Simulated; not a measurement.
Task: a reaction energy of HfCdO3 from HfO2 and CdO, with the program, Python API. Give the script and its output. Settings (first run): PBEsol, PAW, cutoff 520 eV, 6×6×6 k-points, cold smearing of 0.01 eV.

The script reads `hfcdo3_hfcdo3_pm_3m.extxyz`:
```text
5
Lattice="4.098109 0.0 0.0 0.0 4.098109 0.0 0.0 0.0 4.098109" Properties=species:S:1:pos:R:3 pbc="T T T"
Hf    2.04905450    2.04905450    2.04905450
Cd    0.00000000    0.00000000    0.00000000
O     2.04905450    2.04905450    0.00000000
O     2.04905450    0.00000000    2.04905450
O     0.00000000    2.04905450    2.04905450
```

Contents of `hfcdo3_hfo2_fm_3m.extxyz`:
```text
3
Lattice="0.0 2.5575 2.5575 2.5575 0.0 2.5575 2.5575 2.5575 0.0" Properties=species:S:1:pos:R:3 pbc="T T T"
Hf    0.00000000    0.00000000    0.00000000
O     1.27875000    1.27875000    1.27875000
O     3.83625000    3.83625000    3.83625000
```

`hfcdo3_cdo_fm_3m.cif`
```cif
data_CdO
_cell_length_a 3.322695
_cell_length_b 3.322695
_cell_length_c 3.322695
_cell_angle_alpha 60.00000
_cell_angle_beta 60.00000
_cell_angle_gamma 60.00000
_symmetry_space_group_name_H-M 'P 1'
_symmetry_Int_Tables_number 1
loop_
_symmetry_equiv_pos_as_xyz
'x, y, z'
loop_
_atom_site_label
_atom_site_type_symbol
_atom_site_fract_x
_atom_site_fract_y
_atom_site_fract_z
Cd1 Cd    0.000000    0.000000    0.000000
O2 O    0.500000    0.500000    0.500000
```

The script, `reaction_hfcdo3.py`:
```python
# -*- coding: utf-8 -*-
from collections import Counter

import dft as az
from ase.io import read
import numpy as np
from pymatgen.analysis.reaction_calculator import ComputedReaction
from pymatgen.entries.computed_entries import ComputedEntry


def ground_state(name, crystal):
    calc = (
        crystal.calculation()
        .functional("pbesol")
        .basis(520)
        .kpoints(spacing=0.3)
        .occupations("cold", width=0.01)
        .stress()
    )
    calc = calc.relax(force_tolerance=0.03, max_steps=40, fix_cell=["shape"])
    return calc.run(threads=1, backend="cpu")


def counts(outcome):
    return Counter(site.symbol for site in outcome.lattice.sites)


def volume_per_atom(outcome):
    return abs(np.linalg.det(outcome.lattice.cell_ang)) / len(outcome.lattice.sites)


def main():
    phases = {}
    hfcdo3_pm_3m = az.Crystal.from_extxyz("hfcdo3_hfcdo3_pm_3m.extxyz")
    phases["HfCdO3 Pm-3m"] = hfcdo3_pm_3m
    hfo2_fm_3m = az.Crystal.from_extxyz("hfcdo3_hfo2_fm_3m.extxyz")
    phases["HfO2 Fm-3m"] = hfo2_fm_3m
    atoms = read("hfcdo3_cdo_fm_3m.cif")
    cdo_fm_3m = az.Crystal.from_ase(atoms)
    phases["CdO Fm-3m"] = cdo_fm_3m

    done = {name: ground_state(name, crystal) for name, crystal in phases.items()}

    entry = {name: ComputedEntry(dict(counts(o)), o.report["energy_sigma0_ev"]) for name, o in done.items()}
    reaction = ComputedReaction([entry["HfO2 Fm-3m"], entry["CdO Fm-3m"]], [entry["HfCdO3 Pm-3m"]])
    reaction.normalize_to(entry["HfCdO3 Pm-3m"].composition.reduced_composition)
    print(reaction)
    print("energy per formula unit of the product:", round(reaction.calculated_reaction_energy, 4), "eV")
    for name, o in done.items():
        print(f"  {name:18s} {volume_per_atom(o):7.3f} A^3/atom")


if __name__ == "__main__":
    main()
```

```console
$ python reaction_hfcdo3.py
HfO2 + CdO -> HfCdO3
energy per formula unit of the product: 1.5461 eV
  HfCdO3 Pm-3m        13.446 A^3/atom
  HfO2 Fm-3m          10.691 A^3/atom
  CdO Fm-3m           12.898 A^3/atom
```

Caveats:
- Spin is left out of this run.
- For the metals among these phases the mesh is modest: differences between phases can be off by up to 40 meV an atom.
- Atoms and volume are relaxed with the cell's shape held, which in cells of lower than cubic symmetry can hide stresses and shift volumes.
- Spin-orbit coupling, which matters for elements this heavy, is left out.
- The cells come from databases of deposited and of computed structures, and not all need be stable phases.
- The reactants and the product are the structures named, not necessarily the lowest of each compound, so sign and change of volume hang on that choice. A semilocal functional's error on such energies is often 0.05 to 0.1 eV an atom, and 0.1 to 0.3 eV against gases such as O2 or F2.
- Finished in 11 s on 1 thread of AMD EPYC 9R45 96-Core Processor (Zen 5), on a shared host, peak memory 0.63 GiB.
